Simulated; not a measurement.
## SrTl: one input, then a changed one

The cell is COD entry 1540774, as deposited and not checked against the literature; nothing was relaxed. It is an old determination, and later ones may differ. The listed cell was then made from it by scaling, straining or moving an atom.

First run: DFT, PBE, PAW with the program's default frozen-core files, scalar-relativistic.

Command: `dft run input.yaml --threads 1 --pin off --max-ram 2048MiB --backend cpu --events-out ev --progress --plain --runs-dir out` The run took 5.3 s on 1 thread of Intel(R) Xeon(R) Platinum 8175M CPU @ 2.50GHz (Skylake/Cascade Lake) (shared host), peak memory 0.47 GiB.

```yaml
crystal:
  lattice:
    - [4.004938782, 0.0, 0.0]
    - [0.0, 4.004938782, 0.0]
    - [0.0, 0.0, 4.004938782]
  atoms:
    - { symbol: Sr, position: [0.0, 0.0, 0.0] }
    - { symbol: Tl, position: [0.5, 0.5, 0.5] }
kpoints:
  mp_grid: { grid: [8, 8, 8] }
scf:
  occupations: { method: fermi_dirac, width: 0.05 }
hamiltonian:
  xc: pbe
  pseudopotentials: { kind: paw }
output:
  forces: true
  stress: true
  eigenvalues: true
  efg: { contact_densities: true }
```

Result: converged; pressure 2.39 GPa; 6 SCF iterations.

Spin–orbit coupling is left out, though it moves levels of the heavy atoms by tenths of an eV or more.

The input is then changed:

```diff
@@ -8,5 +8,5 @@
     - { symbol: Tl, position: [0.5, 0.5, 0.5] }
 kpoints:
-  mp_grid: { grid: [8, 8, 8] }
+  mp_grid: { grid: [4, 4, 4] }
 scf:
   occupations: { method: fermi_dirac, width: 0.05 }
```

Q: What does the second run give?

A: It converged; energy at zero smearing +113.1 meV/atom from the first run; pressure 2.09 GPa; 6 SCF iterations.

The results part of its log:

```
SCF 1 converged in 6 iterations: F = -14988.987906 eV  dr2 = 8.32e-9
  greatest PAW one-centre occupation: 0.987 electrons in one spin orbital (limit 2), on the Sr atom at site 0 (counted from 0), in its partial waves of l = 0
SCF converged after 6 iterations
Free energy (F): -14988.987906 eV
Harris-Foulkes:  -14988.987906 eV  (|F-HF|=7.57e-9)
Internal energy: -14988.952983 eV  (E = F + TS)
E sigma→0 (E₀):  -14988.970445 eV
Entropy (-TS):   -0.034923 eV (-17.461 meV/atom)
Fermi energy:    9.203416 eV
--- Per-component energies (eV) ---
  E_band       = -94.304302
  E_kinetic    = 580.262509
  E_local      = -1580.245700  (includes V_loc(G=0)·N_el)
  E_nonlocal   = 518.337133
  E_hartree    = 503.277768
  E_xc         = -403.873290
  E_vxc        = -304.251574  (∫ρ·V_xc dr)
  E_paw        = -12859.785947  (= ΣΔE_a)
  E_vpaw       = -314.961599  (= ΣTr[D̂ρ^β])
  E_aug_tail   = 0.000033  (compensation charges beyond the density's cutoff)
  E_ewald      = -1746.925490
  E_smearing   = -0.034923  (= −TS)
  E_closure    = 0.000000  (closes the sum)
  Σ components = -14988.987906   (vs F -14988.987906, Δ=0.00e0)
--- Forces (eV/Å), atoms counted from 1 ---
  atom   1  Sr     0.00000000     0.00000000     0.00000000
  atom   2  Tl     0.00000000    -0.00000000     0.00000000
  max |Σ_I F_I| component: 7.36e-29 eV/Å
--- Stress (GPa, compression-positive) ---
        2.094329       0.000000       0.000000
       -0.000000       2.094329      -0.000000
        0.000000      -0.000000       2.094329
  P = ⅓ Tr σ = 2.0943 GPa (20.943 kbar)
--- PAW observables at the nuclei: V_zz in 10²¹ V/m², potentials from the cell's mean, atoms counted from 1 ---
  atom   1  Sr V_zz =    -0.000000   η = 0.0000   by run symmetry: forbidden
            electrostatic potential = -5510.897014 V   contact ρ = 401074.587893 e/Å³
  atom   2  Tl V_zz =    +0.000000   η = 0.0000   by run symmetry: forbidden
            electrostatic potential = -17132.433493 V   contact ρ = 15283561.574523 e/Å³
--- Band table (eV; the first three rows and the last of 10) ---
  k-point 0: bands = ["-26.3948", "-8.3571", "-8.3571", "-8.3571", "-2.2466", "-2.2466", "-2.1179", "-2.1179", "-2.1179", "1.3193", "10.5536", "10.5536", "12.2205", "12.2205", "12.2205", "13.9404"]
  k-point 1: bands = ["-26.3886", "-8.4843", "-8.3501", "-8.3501", "-2.2376", "-2.1626", "-2.1292", "-2.1292", "-2.1133", "1.9317", "8.3212", "10.7250", "11.4541", "11.4541", "12.6358", "14.4774"]
  k-point 2: bands = ["-26.3823", "-8.6066", "-8.3432", "-8.3432", "-2.2285", "-2.1403", "-2.1403", "-2.1087", "-2.0792", "2.8902", "6.2787", "10.9294", "10.9341", "10.9341", "14.4688", "15.3700"]
  k-point 9: bands = ["-26.3590", "-8.5354", "-8.5354", "-8.5354", "-2.1737", "-2.1737", "-2.1737", "-1.9804", "-1.9804", "4.6162", "7.7990", "7.7990", "7.7990", "13.7673", "13.7673", "13.7673"]
```
